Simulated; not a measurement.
Crystal: CaPb3.

```
CELL_PARAMETERS angstrom
4.89100 0.00000 0.00000
0.00000 4.89100 0.00000
0.00000 0.00000 4.89100
ATOMIC_POSITIONS crystal
Pb 0.50000 0.50000 0.00000
Pb 0.50000 0.00000 0.50000
Pb 0.00000 0.50000 0.50000
Ca 0.00000 0.00000 0.00000
```

| Property | Result |
| --- | --- |
| Program | unnamed code |
| Task | single point |
| Functional | PBEsol |
| Potentials or basis | all-electron LAPW, scalar-relativistic |
| Cutoff | 159 eV (chosen from the basis error) |
| Basis error allowed | 0.001 eV/atom |
| k mesh | 6 × 6 × 6 |
| Occupations | fermi-dirac, width 0.05 eV |
| Spin | no spin polarisation |

On this cell: pressure -0.8 GPa; largest force zero by symmetry; band gap on the k mesh none (metal or under the smearing width).

The same run follows on a disturbed copy (atoms moved at random, drawn with an rms of 0.05 Å):

```xyz
4
Lattice="4.8910 0.0000 0.0000 0.0000 4.8910 0.0000 0.0000 0.0000 4.8910" Properties=species:S:1:pos:R:3 pbc="T T T"
Pb    2.4485    2.4970   -0.0262
Pb    2.4252   -0.0010    2.4425
Pb    0.0000    2.4957    2.3872
Ca    0.0185   -0.0127   -0.0078
```

**Question.** What changes?

**Answer.** The energy (extrapolated to zero smearing) moves by +2.8 meV/atom; pressure -0.7 GPa; largest force 0.231 eV/Å; band gap on the k mesh none (metal or under the smearing width).

Forces on the atoms (eV/Å):
```
Pb   0.028 -0.123 -0.010
Pb   0.067  0.041 -0.008
Pb  -0.013 -0.122  0.087
Ca  -0.083  0.205 -0.070
```

Timing: of two timed runs behind this (PBEsol single point; inputs of 4 atoms), the shorter needed 15 s of wall time and the longer 2.3 min, on 2 threads of Arm Neoverse V2. Launch command: `dft run input.yaml --threads 2 --pin off --max-ram 8192MiB --backend cpu --events-out ev --progress --plain --runs-dir out`. The hosts were shared, and the program was a development build.
